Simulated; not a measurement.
# Relaxing Ti₂Ni

Method: DFT PBE, scalar-relativistic, plane waves, PAW. Cutoff 420 eV, Γ-centred k mesh, Gaussian smearing, no spin polarisation in the final step.

This is the end of a relaxation of cell and atoms.

```xyz
24
Lattice="0.0000 5.6473 5.6473 5.6473 0.0000 5.6473 5.6473 5.6473 0.0000" Properties=species:S:1:pos:R:3 pbc="T T T"
Ti    1.4118    4.2355    4.2355
Ti    4.2355    1.4118    4.2355
Ti    4.2355    4.2355    1.4118
Ti    1.4118    1.4118    1.4118
Ti    5.6473    5.6473    3.5363
Ti    5.6473    5.6473    7.7584
Ti    5.6473    3.5363    5.6473
Ti    5.6473    7.7584    5.6473
Ti    3.5363    5.6473    5.6473
Ti    7.7584    5.6473    5.6473
Ti    8.4710    8.4710   10.5821
Ti    8.4710    8.4710    6.3599
Ti    8.4710   10.5821    8.4710
Ti    8.4710    6.3599    8.4710
Ti   10.5821    8.4710    8.4710
Ti    6.3599    8.4710    8.4710
Ni   10.2796    6.6624    6.6624
Ni    6.6624   10.2796    6.6624
Ni    6.6624    6.6624   10.2796
Ni   10.2796   10.2796   10.2796
Ni    3.8388    7.4559    7.4559
Ni    7.4559    3.8388    7.4559
Ni    7.4559    7.4559    3.8388
Ni    3.8388    3.8388    3.8388
```

The zero of energy is the elements' standard structures at the same level; no fitted shifts are applied.

Task: What space group does it have?

Result: Fd-3m (No. 227). Conventional cell: a = 11.295 Å. Around Ti on Wyckoff site d (4 atoms of the primitive cell) lie 6 Ni at 2.49 Å and 6 Ti at 2.92 Å; around Ti on Wyckoff site f (12 atoms of the primitive cell) lie 2 Ni at 2.58 Å, 2 Ni at 2.90 Å and 10 Ti at 2.92–3.00 Å; around Ni lie 6 Ti at 2.49–2.58 Å, 3 Ni at 2.87 Å and 3 Ti at 2.90 Å.

Task: How far does it lie from the elements in energy?

Result: -0.29 eV/atom.

Task: Is it a metal?

Result: Yes, bands cross the Fermi level on the 6×6×6 mesh.

The final run used a 6×6×6 mesh on its 24-atom cell and 0.10 eV smearing. For metals, differences of a few meV/atom aren't resolved.

Cost: 2 runs of about 15 core-minutes in all, on Arm Neoverse V1 (shared hosts).